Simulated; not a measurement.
A plane-wave DFT run (scalar-relativistic PAW potentials unless the input names others): input and command.

```yaml
crystal:
  lattice:
    - [5.0589749783, 0.0, 0.0]
    - [0.0, 5.0589749783, 0.0]
    - [0.0, 0.0, 2.9094750797]
  atoms:
    - { symbol: Ta, position: [0.0, 0.0, 0.5] }
    - { symbol: Ta, position: [0.5, 0.5, 0.0] }
    - { symbol: O, position: [0.7143284843, 0.2856715157, 0.5] }
    - { symbol: O, position: [0.2856715157, 0.7143284843, 0.5] }
    - { symbol: O, position: [0.2143284843, 0.2143284843, 0.0] }
    - { symbol: O, position: [0.7856715157, 0.7856715157, 0.0] }
basis:
  ecutwfc: 500
kpoints:
  mp_grid: { grid: [8, 8, 12] }
hamiltonian:
  xc: r2scan
scf:
  occupations: { method: gaussian, width: 0.1 }
  convergence: { dr2_threshold: 1.0e-16 }
  max_iter: 100
output:
  forces: true
  eigenvalues: true
  stress: true
```

```bash
dft run input.yaml --threads 1 --pin off --max-ram 2560MiB --backend cpu --events-out ev --progress --plain --runs-dir out
```

Abridged log:
```
Pseudopotentials: kind: paw
Pseudopotential: Ta, paw, valence charge 13, recommended cutoff 500 eV (meta_gga)
Pseudopotential: O, paw, valence charge 6, recommended cutoff 500 eV (meta_gga)
Functional definition: r2SCAN
Crystal: 6 atoms, lattice volume = 74.463 Å³
Basis set: ecut = 500 eV, 1887 PW (Γ), exchange–correlation on 160×160×96 points (64 copies of the dense FFT grid, shifted against one another)
Bands: 31, of which v1, the nominal top of the filled ones, is band 25 counted from 1 (24 counted from 0)
Symmetry: 16 space group operations
Space group: P42/mnm (ITA 136), of the structure as read, at distance tolerance 4.2e-5 Å
k-points: 105 of 768
Initial density: superposition of atomic densities (neutral atoms: chi_scale 0, normalization atom), corrected by the library's trained network
Initial wavefunctions: pseudopotential atomic-orbital guess
Functional: x = r2scan, c = r2scan; τ floored in thin density (d = 2e-4 eV/Å³)
SCF iter   1: F=—  HF=-22169.145928 eV  |F-HF|=—  |Δ(HF+E_count)|=         —  Δρ=1.30e-2  dr2=1.25e-1  dr2_τ=3.21e-1  ethr=1.77e-3  ⟨swp⟩=5.5  Hψ=13873  notcnv=0  defer=3
SCF iter   2: F=—  HF=-22169.244273 eV  |F-HF|=—  |Δ(HF+E_count)|=   9.83e-2  Δρ=1.03e-2  dr2=5.11e-2  dr2_τ=1.22e-2  ethr=2.50e-4  ⟨swp⟩=2.0  Hψ=6402  notcnv=0  defer=108
SCF iter   3: F=—  HF=-22169.233807 eV  |F-HF|=—  |Δ(HF+E_count)|=   1.05e-2  Δρ=2.99e-3  dr2=6.48e-3  dr2_τ=5.28e-4  ethr=1.02e-4  ⟨swp⟩=2.0  Hψ=5411  notcnv=0  defer=108
SCF iter   4: F=—  HF=-22169.232514 eV  |F-HF|=—  |Δ(HF+E_count)|=   1.29e-3  Δρ=5.21e-4  dr2=1.95e-4  dr2_τ=8.00e-6  ethr=1.30e-5  ⟨swp⟩=2.0  Hψ=4515  notcnv=0  defer=108
SCF iter   5: F=—  HF=-22169.232505 eV  |F-HF|=—  |Δ(HF+E_count)|=   8.96e-6  Δρ=5.85e-5  dr2=1.12e-6  dr2_τ=2.86e-7  ethr=3.90e-7  ⟨swp⟩=2.0  Hψ=4989  notcnv=0  defer=108
SCF iter   6: F=—  HF=-22169.232510 eV  |F-HF|=—  |Δ(HF+E_count)|=   4.37e-6  Δρ=1.21e-5  dr2=8.50e-8  dr2_τ=7.41e-9  ethr=2.24e-9  ⟨swp⟩=2.0  Hψ=5782  notcnv=0  defer=108
SCF iter   7: F=—  HF=-22169.232510 eV  |F-HF|=—  |Δ(HF+E_count)|=   1.65e-8  Δρ=2.23e-6  dr2=2.71e-9  dr2_τ=3.15e-10  ethr=1.70e-10  ⟨swp⟩=2.0  Hψ=4718  notcnv=0  defer=108
SCF iter   8: F=—  HF=-22169.232510 eV  |F-HF|=—  |Δ(HF+E_count)|=  2.40e-10  Δρ=2.41e-7  dr2=1.91e-11  dr2_τ=3.97e-12  ethr=5.41e-12  ⟨swp⟩=2.0  Hψ=5057  notcnv=0  defer=108
SCF iter   9: F=—  HF=-22169.232510 eV  |F-HF|=—  |Δ(HF+E_count)|=  4.73e-11  Δρ=4.81e-8  dr2=1.22e-12  dr2_τ=7.12e-14  ethr=3.82e-14 (applied; sched 1.00e-12)  ⟨swp⟩=2.0  Hψ=5577  notcnv=0  defer=108
SCF iter  10: F=—  HF=-22169.232510 eV  |F-HF|=—  |Δ(HF+E_count)|=  2.18e-11  Δρ=1.04e-8  dr2=4.21e-14  dr2_τ=5.02e-15  ethr=2.45e-15 (applied; sched 1.00e-12)  ⟨swp⟩=2.0  Hψ=5261  notcnv=0  defer=108
SCF iter  11: F=—  HF=-22169.232510 eV  |F-HF|=—  |Δ(HF+E_count)|=  1.82e-11  Δρ=2.30e-9  dr2=2.60e-15  dr2_τ=2.57e-16  ethr=8.43e-17 (applied; sched 1.00e-12)  ⟨swp⟩=2.0  Hψ=5380  notcnv=0  defer=108
SCF iter  12: F=-22169.232510 eV  HF=-22169.232510 eV  |F-HF|=1.09e-11  |Δ(HF+E_count)|=  7.28e-12  Δρ=3.08e-10  dr2=3.55e-17  dr2_τ=9.37e-18  ethr=1.00e-12  ⟨swp⟩=7.2  Hψ=10743  notcnv=0
SCF 1 converged in 12 iterations: F = -22169.232510 eV  dr2 = 3.55e-17
SCF converged after 12 iterations
Free energy (F): -22169.232510 eV
Harris-Foulkes:  -22169.232510 eV  (|F-HF|=1.09e-11)
Internal energy: -22169.223623 eV  (E = F + TS)
E sigma→0 (E₀):  -22169.228066 eV
Entropy (-TS):   -0.008887 eV (-1.481 meV/atom)
Fermi energy:    12.729524 eV
--- Forces (eV/Å), atoms counted from 1 ---
  atom   1  Ta     0.00000000     0.00000000     0.00000000
  atom   2  Ta     0.00000000     0.00000000     0.00000000
  atom   3  O      0.00076169    -0.00076169     0.00000000
  atom   4  O     -0.00076169     0.00076169     0.00000000
  atom   5  O      0.00076169     0.00076169     0.00000000
  atom   6  O     -0.00076169    -0.00076169     0.00000000
--- Stress (GPa, compression-positive) ---
      -14.287171       0.000000       0.000000
        0.000000     -14.287171       0.000000
        0.000000       0.000000     -14.283402
  P = ⅓ Tr σ = -14.2859 GPa (-142.859 kbar)
```

One setting here is needlessly strict: a threshold far tighter than needed (scf.convergence.dr2_threshold: not typed → 1e-16). It leaves the result as it was and can only cost iterations: the run converged in 12 SCF iterations with an energy at zero smearing within 0.01 meV/atom of the reference's, pressure -14.29 GPa, largest force 0.001 eV/Å, no gap on the mesh. A reference run on usual settings, whose relaxation ended at this geometry, converged, and the end of its own relaxation has pressure -14.29 GPa, largest force 0.001 eV/Å, no gap on the mesh (its cell was held, or driven to that pressure on purpose).

The run took 51 s on 1 thread of AMD EPYC 7R43 64-Core Processor (Zen 3) (shared host), peak memory 0.72 GiB.